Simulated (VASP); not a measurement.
# Ti2O (P-3m1) in VASP: notebook, part 2 of 2

VASP 6.6.1. Earlier steps stand in the parts before.

## 5. Electrostatic potential, PBE+dDsC

The input, INCAR:

```
SYSTEM = Ti2O
PREC = Accurate ; ENCUT = 520
EDIFF = 1E-7 ; ISMEAR = -5
SIGMA = 0.05 ; LREAL = .False.
LASPH = .True. ; NELM = 100
ALGO = Fast ; ISIF = 2
LWAVE = .False. ; LCHARG = .True.
GGA = PE ; IVDW = 4
LVHAR = .True.
```

The input, KPOINTS:

```
regular mesh
0
Gamma
  10 10 6
  0 0 0
```

The input, POSCAR:

```
Ti2O
1.0
    2.9194000000      0.0000000000      0.0000000000
   -1.4597000000      2.5282745638      0.0000000000
    0.0000000000      0.0000000000      4.7130000000
Ti O
2 1
Cartesian
   -0.0000000001      1.6855163760      3.3992983800
    1.4597000001      0.8427581878      1.3137016200
    0.0000000000      0.0000000000      0.0000000000
```

Potentials or basis: VASP PAW PBE potentials, release 64 (Ti_sv, O).

Run with:

```bash
> cat potpaw_PBE.64/Ti_sv/POTCAR potpaw_PBE.64/O/POTCAR > POTCAR
> mpirun -np 1 vasp_std > vasp.out
```

Wall time 2.7 min (1 thread of AMD EPYC 9R45 (Zen 5), shared host); peak memory 0.15 GiB.

Results (log left out):

```
Free energy                : -26.5926 eV
Pressure                   : 8.6 GPa
Largest force              : 0.998 eV/Å
Band gap on the k mesh     : none (metal or under the smearing width)
Hirshfeld charges          : Ti +0.18; O -0.36 e
Dispersion energy per atom : -0.222 eV
```

Forces in eV/Å, atoms in the order of the input:
```
Ti   0.000  0.000  0.998
Ti   0.000  0.000 -0.998
O    0.000  0.000  0.000
```

Stress tensor (GPa, compression positive):
```
 6.74  0.00  0.00
 0.00  6.74  0.00
 0.00  0.00 12.40
```

Levels at points of the mesh, in eV from the Fermi level:
```csv
k point,band 13,band 14,band 15,band 16,band 17,band 18
"(0.00, 0.00, 0.00)",-3.81,-0.51,0.30,0.38,0.38,0.87
"(0.50, 0.00, 0.00)",-2.89,-1.47,-0.55,1.17,1.61,2.90
"(0.00, 0.00, 0.50)",-2.09,-1.68,0.03,0.03,1.34,1.90
"(0.50, 0.00, 0.50)",-1.68,-1.49,-0.71,-0.49,0.74,2.89
```

Caveat: semilocal functionals often make such compounds metallic where correlation or magnetic order opens a gap, which also shifts bond lengths; pairwise dispersion overbinds metals, which lowers pressure and volume; tetrahedron occupations give inexact forces and stress in metals.

## 6. Relaxation of the atoms, PBE+TS-HI (cell strained at random at fixed volume)

The input, INCAR:

```
SYSTEM = Ti2O
PREC     = Accurate       ! precision mode
ENCUT    = 520            ! plane-wave cutoff, eV
EDIFF    = 1E-6           ! SCF threshold, eV
ISMEAR   = 0              ! smearing method
SIGMA    = 0.05           ! smearing width, eV
LREAL    = .FALSE.        ! projectors in reciprocal space
LASPH    = .TRUE.         ! aspherical terms in the spheres
NELM     = 100            ! most SCF steps
ALGO     = Normal         ! electronic algorithm
ISIF     = 2              ! what is computed and relaxed
LWAVE    = .FALSE.        ! write WAVECAR
LCHARG   = .FALSE.        ! write CHGCAR
GGA      = PE             ! functional
IVDW     = 21             ! dispersion correction
IBRION   = 2              ! ionic algorithm
NSW      = 60             ! ionic steps
EDIFFG   = -0.02          ! ionic threshold
```

The input, KPOINTS:

```
Automatic mesh
0
G
  10 10 6
  0 0 0
```

The input, POSCAR:

```
Ti2O
1.0
    2.9517220000      0.0099840000      0.0050220000
   -1.4672150000      2.5093330000      0.0422180000
    0.0081070000      0.0833800000      4.6888040000
Ti O
2 1
Direct
    0.3333333333      0.6666666667      0.7212600000
    0.6666666667      0.3333333333      0.2787400000
    0.0000000000      0.0000000000      0.0000000000
```

Potentials or basis: VASP PAW PBE potentials, release 54 (Ti_sv, O).

Run with:

```bash
> cat potpaw_PBE.54/Ti_sv/POTCAR potpaw_PBE.54/O/POTCAR > POTCAR
> mpirun -np 1 vasp_std > vasp.out
```

Wall time 6.9 min (1 thread of AMD EPYC 9R45 (Zen 5), shared host); peak memory 0.27 GiB.

The run converged. Its results:

```yaml
Free_energy: -27.6751 eV
Energy_gained_by_relaxing: 12.7 meV/atom
Ionic_steps: 5
Pressure_after_relaxing: 2.9 GPa
Largest_force_after_relaxing: 0.005 eV/Å
Band_gap_on_the_k_mesh: none (metal or under the smearing width)
Hirshfeld_charges: Ti +0.15; O -0.31 e
Dispersion_energy_per_atom: -0.578 eV
```

Forces on the atoms (eV/Å):
```
Ti   0.004  0.001  0.001
Ti  -0.004 -0.001 -0.001
O    0.000  0.000  0.000
```

Stress tensor (GPa, compression positive):
```
-2.80 -1.08 -0.77
-1.08  5.95 -5.63
-0.77 -5.63  5.56
```

The path:
```tsv
step	energy change (eV)	largest force (eV/Å)	pressure (GPa)
1	0.0000	1.0961	2.18
2	-0.0375	0.0827	2.96
3	-0.0375	0.0829	2.97
4	-0.0379	0.0540	2.93
5	-0.0382	0.0048	2.90
```

Final structure:
```
Ti O
1.0
     2.95172    0.00998    0.00502
    -1.46721    2.50933    0.04222
     0.00811    0.08338    4.68880
Ti O
2 1
Direct
  0.33547 0.67092 0.73270
  0.66453 0.32908 0.26730
  0.00000 0.00000 0.00000
```

Levels at points of the mesh, in eV from the Fermi level:
| k point | band 13 | band 14 | band 15 | band 16 | band 17 | band 18 |
| --- | --- | --- | --- | --- | --- | --- |
| (0.00, 0.00, 0.00) | -3.65 | -0.11 | 0.24 | 0.46 | 0.70 | 1.12 |
| (0.50, 0.00, 0.00) | -2.73 | -1.40 | -0.39 | 1.35 | 1.92 | 2.93 |
| (0.00, 0.50, 0.00) | -2.76 | -1.21 | -0.62 | 1.23 | 1.74 | 2.98 |
| (0.50, 0.50, 0.00) | -2.74 | -1.37 | -0.40 | 1.34 | 1.90 | 2.90 |
| (0.00, 0.00, 0.50) | -1.70 | -1.69 | 0.02 | 0.22 | 1.34 | 2.05 |
| (0.50, 0.00, 0.50) | -1.65 | -1.38 | -0.49 | -0.26 | 1.08 | 2.78 |
| (0.00, 0.50, 0.50) | -1.66 | -1.11 | -0.66 | -0.32 | 1.05 | 2.89 |
| (0.50, 0.50, 0.50) | -1.64 | -1.33 | -0.50 | -0.26 | 1.05 | 2.79 |

Caveat: semilocal functionals often make such compounds metallic where correlation or magnetic order opens a gap, which also shifts bond lengths; pairwise dispersion overbinds metals, which lowers pressure and volume.

## 7. For comparison

An earlier run on the cell as given: functional PBE; potentials or basis VASP PAW PBE potentials, release 64 (Ti_sv, O); cutoff 520 eV; k mesh 10 × 10 × 6; occupations fermi-dirac, width 0.05 eV; no spin polarisation.

- Pressure: 12.1 GPa
- Largest force: 1.061 eV/Å
- Band gap on the k mesh: none (metal or under the smearing width)

## 8. Summary

| task | level | potentials or basis | cell | cutoff (eV) | smearing | gap on the mesh (eV) | pressure (GPa) | largest force (eV/Å) |
| --- | --- | --- | --- | --- | --- | --- | --- | --- |
| relaxation of cell and atoms | r2SCAN+D3(BJ) | VASP PAW PBE potentials, release 64 (Ti_sv, O) | relaxed | 600 | fermi-dirac 0.05 eV | none | 0.0 | - |
| single point | PBEsol | VASP PAW PBE potentials, release 54 (Ti_sv, O) | as given | 520 | gaussian 0.1 eV | none | 4.8 | 1.28 |
| electrostatic potential | PBE+dDsC | VASP PAW PBE potentials, release 64 (Ti_sv, O) | as given | 520 | tetrahedron | none | 8.6 | 1.00 |
| relaxation of the atoms | PBE+TS-HI | VASP PAW PBE potentials, release 54 (Ti_sv, O) | atoms relaxed from: cell strained at random at fixed volume | 520 | gaussian 0.05 eV | none | 2.9 | - |
| single point | PBE | VASP PAW PBE potentials, release 64 (Ti_sv, O) | as given | 520 | fermi-dirac 0.05 eV | none | 12.1 | 1.06 |

Alike in all rows: no spin polarisation; k mesh 10 × 10 × 6.

Caveats: semilocal functionals often make such compounds metallic where correlation or magnetic order opens a gap, which also shifts bond lengths; pairwise dispersion overbinds metals, which lowers pressure and volume (some runs); the PAW data sets were made with another functional, which shifts forces and pressure a little (some runs); tetrahedron occupations give inexact forces and stress in metals (some runs); forces of over 1 eV/Å show positions far from the minimum, so gaps and moduli don't describe the material at rest (some runs).

Absolute energies hang on the potentials; compare differences alone.
